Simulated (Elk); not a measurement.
Write the native input for Elk 11.2.3 (patched build) that does the following.

```
Task                : band structure
Functional          : TB-mBJ
Potentials or basis : APW+lo
rgkmax              : 8
k mesh              : 9 × 9 × 9
Occupations         : fermi-dirac, width 0.05 eV
Spin                : no spin polarisation
Band path           : G-L-B1
tasks               : [0, 21]
Muffin-tin radii    : As 2.21 bohr
gmaxvr              : 14
lmaxapw             : 10
lmaxo               : 10
nrmtscf             : 1.5
nempty              : 8
epsengy             : 1e-05
maxscl              : 120
mixtype             : 1
beta0               : 0.15
metagga             : yes
```

The system is As.

```xyz
2
Lattice="1.8808 1.0859 3.5141 -1.8808 1.0859 3.5141 0.0000 -2.1718 3.5141" Properties=species:S:1:pos:R:3 pbc="T T T"
As    0.0000    0.0000    2.3825
As    0.0000    0.0000    8.1597
```

These files were run (other wordings do the same):

elk.in

```
tasks
  0
  21

xctype
  100 208 12

rgkmax
  8.0

gmaxvr
  14.0

lmaxapw
  10

lmaxo
  10

nrmtscf
  1.5

nempty
  8

epsengy
  1e-05

maxscl
  120

stype
  3

swidth
  0.001837466

mixtype
  1

beta0
  0.15

metagga
  .true.

plot1d
  3 80
  0.0 0.0 0.0
  0.5 0.0 0.0
  0.5 0.2303245873 -0.2303245873

sppath
  './'

avec
  3.55419103459 2.05201315047 6.64061475456
  -3.55419103459 2.05201315047 6.64061475456
  0.00000000000 -4.10402630112 6.64061475456

atoms
  1
  'As.in'
  2
  0.2260000000 0.2260000000 0.2260000000   0.000 0.000 0.000
  0.7740000000 0.7740000000 0.7740000000   0.000 0.000 0.000

ngridk
  9 9 9
```

As.in

```
 'As'                                       : spsymb
 'arsenic'                                  : spname
  -33.0000                                  : spzn
   136573.7220                              : spmass
  0.348155E-06    2.2100    44.7786    500    : rminsp, rmt, rmaxsp, nrmt
  12                                        : nstsp
   1   0   1   2.00000  T                   : nsp, lsp, ksp, occsp, spcore
   2   0   1   2.00000  T
   2   1   1   2.00000  T
   2   1   2   4.00000  T
   3   0   1   2.00000  T
   3   1   1   2.00000  T
   3   1   2   4.00000  T
   3   2   2   4.00000  F
   3   2   3   6.00000  F
   4   0   1   2.00000  F
   4   1   1   1.00000  F
   4   1   2   2.00000  F
   1                                        : apword
    0.1500   0  F                           : apwe0, apwdm, apwve
   0                                        : nlx
   5                                        : nlorb
   0   2                                    : lorbl, lorbord
    0.1500   0  F                           : lorbe0, lorbdm, lorbve
    0.1500   1  F
   1   2                                    : lorbl, lorbord
    0.1500   0  F                           : lorbe0, lorbdm, lorbve
    0.1500   1  F
   2   2                                    : lorbl, lorbord
    0.1500   0  F                           : lorbe0, lorbdm, lorbve
    0.1500   1  F
   2   2                                    : lorbl, lorbord
    0.1500   0  F                           : lorbe0, lorbdm, lorbve
   -1.4917   0  T
   0   2                                    : lorbl, lorbord
    0.1500   0  F                           : lorbe0, lorbdm, lorbve
   -0.5401   0  T
```

Potentials or basis: APW+lo.

Command:

```sh
$ OMP_NUM_THREADS=2 elk
```

It gave:

The band gap along the path is none (metal or under the smearing width) and the density of states at the Fermi level is 0.17 states/eV per cell.

Caveat: this is a model potential without an energy functional, so only levels have meaning; some core charge leaks from the spheres.

Wall time 6.3 min on 2 threads of Intel(R) Xeon(R) Platinum 8259CL CPU @ 2.50GHz (Skylake/Cascade Lake), on a shared host, peak memory 0.24 GiB.
